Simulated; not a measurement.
ZrIr, space group P4/mmm, a charge-density difference against the sublattices

Computed with the program's Python interface.

Typed at the interpreter:
```pycon
>>> import warnings
>>> import dft as az
>>> import numpy as np
>>> FUNCTIONAL = "pbesol"
>>> SCF_TOL = 1e-07
>>> CUTOFF = 460
>>> MESH = (7, 7, 6)
>>> VECTORS = np.array([
...     [3.136106, 0.0, 0.0],
...     [0.0, 3.136106, 0.0],
...     [0.0, 0.0, 3.663068],
... ])
>>> SITES = [
...     ("Zr", (0.5, 0.5, 0.5)),
...     ("Ir", (0.0, 0.0, 0.0)),
... ]
>>> def crystal_on(cell):
...     crystal = az.Crystal(lattice=az.Lattice.of(cell))
...     for symbol, position in SITES:
...         crystal = crystal.atom(symbol, position)
...     return crystal
...
>>> warnings.simplefilter("ignore", az.DeckWarning)
>>> # one cutoff and one grid for all runs, so that the fields can be subtracted
>>> def solve(crystal):
...     return (
...         crystal.calculation()
...         .functional(FUNCTIONAL)
...         .occupations(az.OccupationsMethod.COLD)
...         .scf(tolerance=SCF_TOL)
...         .basis(CUTOFF, grid_basis="typed")
...         .kpoints(*MESH)
...         .density()
...         .run(threads=1)
...     )
...
>>> whole = solve(crystal_on(VECTORS))

>>> difference = whole.density().channels[0].density_e_per_ang3.copy()
>>> binding = whole.report["free_energy_ev"]
>>> for element in ["Zr", "Ir"]:
...     part = az.Crystal(lattice=az.Lattice.of(VECTORS))
...     for symbol, position in SITES:
...         if symbol == element:
...             part = part.atom(symbol, position)
...     alone = solve(part)
...     difference -= alone.density().channels[0].density_e_per_ang3
...     binding -= alone.report["free_energy_ev"]
...     print(f"{element} sublattice: {alone.report['n_electrons']:g} electrons, {alone.report['n_iterations']} iterations")
...
Zr sublattice: 12 electrons, 7 iterations
Ir sublattice: 17 electrons, 7 iterations
>>> voxel = abs(np.linalg.det(VECTORS)) / difference.size
>>> print(f"energy of the crystal less its unpolarised sublattices: {binding / len(SITES):.4f} eV/atom")
energy of the crystal less its unpolarised sublattices: -4.0326 eV/atom
>>> print(f"net charge of the difference {difference.sum() * voxel:.5f} e, charge moved {0.5 * np.abs(difference).sum() * voxel:.3f} e")
net charge of the difference 0.00000 e, charge moved 0.565 e
>>> print(f"extremes {difference.min():.4f} and {difference.max():.4f} e/A^3")
extremes -0.2171 and 0.0697 e/A^3
>>> for (symbol, position) in SITES:
...     index = tuple(int(round(p * n)) % n for p, n in zip(position, difference.shape))
...     print(f"  change of the pseudo-density at the grid point nearest {symbol}: {difference[index]:+.4f} e/A^3")
...
  change of the pseudo-density at the grid point nearest Zr: -0.0493 e/A^3
  change of the pseudo-density at the grid point nearest Ir: -0.0513 e/A^3
>>> profile = difference.mean(axis=(0, 1))
>>> print("planar mean along the third vector:", np.round(profile[:: max(len(profile) // 12, 1)], 4))
planar mean along the third vector: [-0.0179 -0.0113  0.0092  0.029   0.0246  0.0026 -0.0328 -0.0457 -0.0143
  0.0154  0.0298  0.0212 -0.0026 -0.0163]
```

Notes:
- For a metal this k-point mesh is coarse: on a finer one energies can move by several to tens of meV an atom and pressures by half a GPa or more, differences at one mesh by less.
- Spin-orbit coupling, which matters for elements this heavy, is left out.
- Densities and potentials on the grid are those of the valence electrons, and inside the cores they hang on the potentials used.
- The structure comes from a database of computed cells and needn't be a stable or known phase.
- Charge moved counts every rearrangement, bonding and polarisation too, and is no transfer between atoms; the bare sublattices are artificial references. Values near the nuclei depend on the potentials.
- Finished in 3.9 s on 1 thread of Arm Neoverse V1, with other jobs on the host, peak memory 0.38 GiB.

(Lines on the test bed's own set-up are left out of the output.)
